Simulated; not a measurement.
## ZnB₂H₈ — quadrupolar parameters

The cell is a Materials Project structure (computed, not necessarily an observed phase), atoms as given.

Space group Pmc2_1 (No. 26); a = 4.2036, b = 5.6188, c = 8.0022 Å.

```
site  Wyckoff  site symmetry       x       y       z
  Zn       2a            m..  0.0000  0.3015  0.0102
  B3       2b            m..  0.5000  0.8959  0.4725
  B4       2a            m..  0.0000  0.5356  0.2464
  H7       2b            m..  0.5000  0.3080  0.9216
  H8       4c              1  0.7234  0.0645  0.0707
  H9       4c              1  0.7525  0.4806  0.1778
 H10       2a            m..  0.0000  0.2487  0.7538
 H11       2a            m..  0.0000  0.4239  0.3796
 H15       2b            m..  0.5000  0.0350  0.3599
```

One atom of each set is listed.

Method: Kohn–Sham DFT, r2SCAN, plane waves and PAW, scalar-relativistic, 500 eV cutoff, Γ-centred 7×5×4 k-points, Fermi–Dirac smearing 0.02 eV.

V_zz is the principal component of the electric field gradient with the largest magnitude, η = (V_xx − V_yy)/V_zz and C_Q = eQV_zz/h.

⁶⁷Zn: I = 5/2, Q = 122.0 mb; ¹⁰B: I = 3, Q = 84.59 mb; H-2: I = 1, Q = 2.858 mb. Quadrupole moments are those of Pyykkö's year-2017 table.

| site | atoms | first shell | V_xx, V_yy, V_zz (10²¹ V/m²) | η | C_Q (MHz) |
| --- | --- | --- | --- | --- | --- |
| Zn | 2 | 8 H at 1.83–2.22 Å | -0.055, -0.54, 0.60 | 0.82 | 1.76 |
| B3 | 2 | 4 H at 1.19–1.24 Å | -0.24, -0.89, 1.13 | 0.58 | 2.31 |
| B4 | 2 | 4 H at 1.21–1.24 Å | -0.35, -0.50, 0.85 | 0.19 | 1.74 |
| H7 | 2 | 1 B at 1.22 Å | -0.72, -1.03, 1.75 | 0.17 | 0.121 |
| H8 | 4 | 1 B at 1.24 Å; also 1 Zn at 1.83 Å | -0.55, -1.04, 1.59 | 0.30 | 0.110 |
| H9 | 4 | 1 B at 1.22 Å; also 1 Zn at 1.97 Å | -0.69, -1.08, 1.76 | 0.22 | 0.122 |
| H10 | 2 | 1 B at 1.21 Å; also 1 Zn at 2.07 Å | -0.74, -1.06, 1.80 | 0.18 | 0.124 |
| H11 | 2 | 1 B at 1.24 Å; also 1 Zn at 1.86 Å | -0.54, -1.05, 1.59 | 0.32 | 0.110 |
| H15 | 2 | 1 B at 1.19 Å | -0.97, -1.04, 2.01 | 0.04 | 0.139 |

At H7, H8, H9, H10, H11 and H15 V_zz points along its bond to B (within 6°) in each case.

With these PAW files V_zz is typically within 2 to 3 % of all-electron values, but misses above 10 % occur on Zn. The lattice is static: at room temperature BH₄ may turn and average the couplings of its hydrogen.

The run behind this (22 atoms in its input) took 56 s of wall time on one thread of Intel Xeon Platinum 8375C (Ice Lake). Launch command: `dft run input.yaml --threads 1 --pin off --max-ram 2560MiB --backend cpu --events-out ev --progress --plain --runs-dir out`. The host was shared with other jobs. The program was a development build.
